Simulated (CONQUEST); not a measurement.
HfSeS:

```xyz
6
Lattice="3.7020 0.0000 0.0000 0.0000 6.2832 0.0000 0.0000 0.0000 6.4121" Properties=species:S:1:pos:R:3 pbc="T T T"
Hf    0.0000    6.2085    0.0000
Hf    1.8510    6.2085    3.2061
Se    0.0000    1.5236    4.2747
Se    1.8510    1.5236    1.0687
S     0.0000    4.8342    2.1374
S     1.8510    4.8342    5.3434
```

The cell comes from a database or a generator and needn't be the stable form of this composition.

- Program: CONQUEST 1.3
- Task: single point
- Functional: PBE
- Potentials or basis: PseudoDojo NC PBE, DZP, grid cutoff 120 Ha
- k mesh: 7 × 5 × 4
- Occupations: fermi-dirac, width 0.05 eV
- Spin: no spin polarisation

On this cell: pressure 1.7 GPa; largest force 0.449 eV/Å; band gap on the k mesh 0.71 eV.

The same run follows on a disturbed copy (atoms moved at random, drawn with an rms of 0.05 Å):

```
Hf Se S
1.0
     3.70204    0.00000    0.00000
     0.00000    6.28316    0.00000
     0.00000    0.00000    6.41212
Hf Se S
2 2 2
Direct
  0.00041 0.98486 0.00028
  0.50041 0.98486 0.50028
  0.00776 0.24726 0.67006
  0.50776 0.24726 0.17006
  0.00552 0.76137 0.34290
  0.50552 0.76137 0.84290
```

Task: What does the disturbed cell give?

Result: The energy moves by -1.9 meV/atom; pressure -0.2 GPa; largest force 0.205 eV/Å; band gap on the k mesh 0.63 eV.

Forces on the atoms (eV/Å):
```
Hf   0.068  0.088  0.117
Hf   0.068  0.088  0.117
Se  -0.057 -0.110  0.099
Se  -0.057 -0.110  0.099
S   -0.031  0.021 -0.202
S   -0.031  0.021 -0.202
```

Stress tensor (GPa, compression positive):
```
 0.04 -0.04  0.05
-0.04 -0.13  0.86
 0.05  0.86 -0.65
```

The forces don't sum to zero, so they hold noise of the program's grid.

Caveats: the box holds several primitive cells, so bands are folded and the points are those of the box's own zone; spin-orbit coupling is left out, which moves the levels of the heavy elements; an odd mesh through Γ misses points on the zone boundary, where band edges often lie; the basis of atomic orbitals isn't converged, which shifts pressures, moduli and gaps; this functional lacks dispersion, which binds the layers, so the pressure and a relaxed spacing across them are unreliable (some runs).

Two timed runs behind this (PBE single point) needed 52 s of wall time each, on one thread of AMD EPYC 9R45 (Zen 5). Launch command: `Conquest`. The hosts were shared with other jobs.
